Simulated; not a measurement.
Input for the program (plane-wave DFT, PAW):

```yaml
crystal:
  lattice:
    - [1.6564798622, 0.9563690944, 5.9922950096]
    - [-1.6564798622, 0.9563690944, 5.9922950096]
    - [0.0, -1.9127381888, 5.9922950096]
  atoms:
    - { symbol: Ta, position: [0.0030779872, 0.0030779872, 0.0030779872] }
    - { symbol: S, position: [0.2514671357, 0.2514671357, 0.2514671357] }
    - { symbol: S, position: [0.7454548771, 0.7454548771, 0.7454548771] }
basis:
  ecutwfc: 420
kpoints:
  mp_grid: { grid: [15, 15, 15] }
hamiltonian:
  xc: pbesol
scf:
  occupations: { method: gaussian, width: 0.1 }
output:
  forces: true
  stress: true
  eigenvalues: true
  populations: true
```

It can be run as
```bash
dft run input.yaml --threads 1 --pin off --backend cpu --events-out ev --progress --plain --runs-dir out  # memory cap (--max-ram) not shown
```

The calculation used an electronic-structure code, DFT PBEsol, scalar-relativistic, plane waves, PAW.

From the run's log, abridged:

```
Pseudopotentials: kind: paw
Pseudopotential: Ta, paw, valence charge 13, recommended cutoff 420 eV (normal)
Pseudopotential: S, paw, valence charge 6, recommended cutoff 420 eV (normal)
Functional definition: PBEsol
Crystal: 3 atoms, lattice volume = 56.958 Å³
Basis set: ecut = 420 eV, 1113 PW (Γ), FFT grids on a1−a3, a2−a3, a3, exchange–correlation on 48×48×90 points (8 copies of the dense FFT grid, shifted against one another)
Bands: 17, of which v1, the nominal top of the filled ones, is band 13 counted from 1 (12 counted from 0)
Symmetry: 6 space group operations
Space group: R3m (ITA 160), of the structure as read, at distance tolerance 3.8e-5 Å
k-points: 344 of 3375 (time reversal used)
Initial density: superposition of atomic densities (neutral atoms: chi_scale 0, normalization atom), corrected by the library's trained network
Initial wavefunctions: pseudopotential atomic-orbital guess
Functional: x = pbesol(κ = 0.804, μ = 0.12345679), c = pbesol(β = 0.046)
SCF iter   1: F=—  HF=-11579.316098 eV  |F-HF|=—  |Δ(HF+E_count)|=         —  Δρ=7.06e-3  dr2=4.65e-2  ethr=1.77e-3  ⟨swp⟩=5.2  Hψ=32472  notcnv=0
SCF iter   2: F=—  HF=-11579.306896 eV  |F-HF|=—  |Δ(HF+E_count)|=   9.20e-3  Δρ=3.38e-3  dr2=6.96e-3  ethr=1.86e-4  ⟨swp⟩=2.0  Hψ=11733  notcnv=0  defer=20
SCF iter   3: F=—  HF=-11579.304912 eV  |F-HF|=—  |Δ(HF+E_count)|=   1.98e-3  Δρ=9.57e-4  dr2=6.87e-4  ethr=2.78e-5  ⟨swp⟩=2.0  Hψ=8757  notcnv=0  defer=20
SCF iter   4: F=—  HF=-11579.304702 eV  |F-HF|=—  |Δ(HF+E_count)|=   2.11e-4  Δρ=2.46e-4  dr2=6.07e-5  ethr=2.75e-6  ⟨swp⟩=2.0  Hψ=8468  notcnv=0  defer=20
SCF iter   5: F=—  HF=-11579.304683 eV  |F-HF|=—  |Δ(HF+E_count)|=   1.85e-5  Δρ=4.75e-5  dr2=1.06e-6  ethr=2.43e-7  ⟨swp⟩=2.5  Hψ=8362  notcnv=0  defer=20
SCF iter   6: F=-11579.304683 eV  HF=-11579.304683 eV  |F-HF|=7.30e-8  |Δ(HF+E_count)|=   1.44e-8  Δρ=8.97e-6  dr2=8.68e-8  ethr=4.00e-10  ⟨swp⟩=7.4  Hψ=30626  notcnv=0
SCF 1 converged in 6 iterations: F = -11579.304683 eV  dr2 = 8.68e-8
SCF converged after 6 iterations
Free energy (F): -11579.304683 eV
Harris-Foulkes:  -11579.304683 eV  (|F-HF|=7.30e-8)
Internal energy: -11579.295789 eV  (E = F + TS)
E sigma→0 (E₀):  -11579.300236 eV
Entropy (-TS):   -0.008894 eV (-2.965 meV/atom)
Fermi energy:    10.566547 eV
--- Per-component energies (eV) ---
  E_band       = -189.535696
  E_kinetic    = 586.056930
  E_local      = -1521.915975  (includes V_loc(G=0)·N_el)
  E_nonlocal   = 75.256095
  E_hartree    = 589.489254
  E_xc         = -411.784034
  E_vxc        = -381.828472  (∫ρ·V_xc dr)
  E_paw        = -9441.609944  (= ΣΔE_a)
  E_vpaw       = -126.072541  (= ΣTr[D̂ρ^β])
  E_aug_tail   = 0.000146  (compensation charges beyond the density's cutoff)
  E_ewald      = -1455.125808
  E_core_change = 0.337545  (= ΣΔE_core)
  E_smearing   = -0.008894  (= −TS)
--- Forces (eV/Å), atoms counted from 1 ---
  atom   1  Ta     0.00000000     0.00000000    -2.26792345
  atom   2  S      0.00000000     0.00000000    -0.61207059
  atom   3  S      0.00000000     0.00000000     2.87983324
--- Stress (GPa, compression-positive) ---
        8.763375       0.000000       0.000000
        0.000000       8.763375       0.000000
        0.000000       0.000000      13.733448
  P = ⅓ Tr σ = 10.4201 GPa (104.201 kbar)
--- Band table (eV; the first three rows and the last of 344) ---
  k-point 0: bands = ["-57.9978", "-24.5625", "-24.5012", "-24.5012", "-4.7762", "-2.6004", "3.4790", "6.0688", "6.0688", "8.9278", "9.8631", "9.8631", "10.4961", "10.4961", "10.9631", "15.0337", "15.0337"]
  k-point 1: bands = ["-57.9971", "-24.5595", "-24.5170", "-24.5048", "-4.7009", "-2.6051", "3.5681", "5.9292", "6.1092", "9.0159", "9.2239", "9.4720", "10.6554", "10.9193", "11.1431", "14.6942", "14.9855"]
  k-point 2: bands = ["-57.9952", "-24.5634", "-24.5490", "-24.5148", "-4.4835", "-2.6168", "3.8218", "5.6269", "6.2121", "8.1611", "8.9658", "9.1253", "10.5543", "11.5135", "11.5441", "14.3747", "14.9025"]
  k-point 343: bands = ["-57.9971", "-24.5597", "-24.5170", "-24.5048", "-4.5202", "-2.9592", "4.5895", "5.7728", "6.1333", "7.3492", "9.1316", "9.4041", "10.6724", "10.8966", "11.9856", "14.8314", "15.1146"]
--- Löwdin populations: 3 sites ---
  site symbol q [e]
     0     Ta     12.5092
     1      S      6.1720
     2      S      6.1109
  spilling = 0.008320 (of n_electrons = 25.000000)
```

The calculation finished and met its thresholds.

Spin–orbit coupling is left out, which can shift energies with elements as heavy as these. The cell holds layers, and where no dispersion correction was added their binding is poorly described. Spin polarisation was left out, and a magnetic state may lie lower.

The PBEsol single point behind this (3 atoms in its input) took 30 s of wall time on one thread (processor not recorded). The program was a development build.
